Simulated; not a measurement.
# CdS: the effect of functional

CdS:

```
Cd S
1.0
     4.26117    0.00000    0.00000
    -2.13058    3.69028    0.00000
     0.00000    0.00000    5.80417
Cd S
1 1
Direct
  0.00000 0.00000 0.44269
  0.66667 0.33333 0.43431
```

Measurements of this composition are mostly on another form, of space group No. 186.

Alike in all runs:

| Item | Value |
| --- | --- |
| Program | unnamed code |
| Task | band structure |
| Potentials or basis | all-electron LAPW, scalar-relativistic |
| Cutoff | 262 eV (chosen from the basis error) |
| Basis error allowed | 0.001 eV/atom |
| k mesh | 7 × 7 × 5 |
| Occupations | fermi-dirac, width 0.05 eV |
| Spin | no spin polarisation |

```csv
functional,gap on the mesh (eV),pressure (GPa),largest force (eV/Å)
LDA,?,?,?
PBEsol,1.42,-1.5,0.02
r2SCAN,1.91,-0.8,0.02
```

What does the run with functional LDA give?

gap on the mesh 1.26 eV; pressure -2.5 GPa; largest force 0.03 eV/Å.

Run times: 3 timed runs behind this (inputs of 2 atoms) took 2.3 to 2.7 min of wall time each, on one thread of Intel Xeon at 2.5 GHz (Skylake/Cascade Lake). The hosts were shared, and the program was a development build.
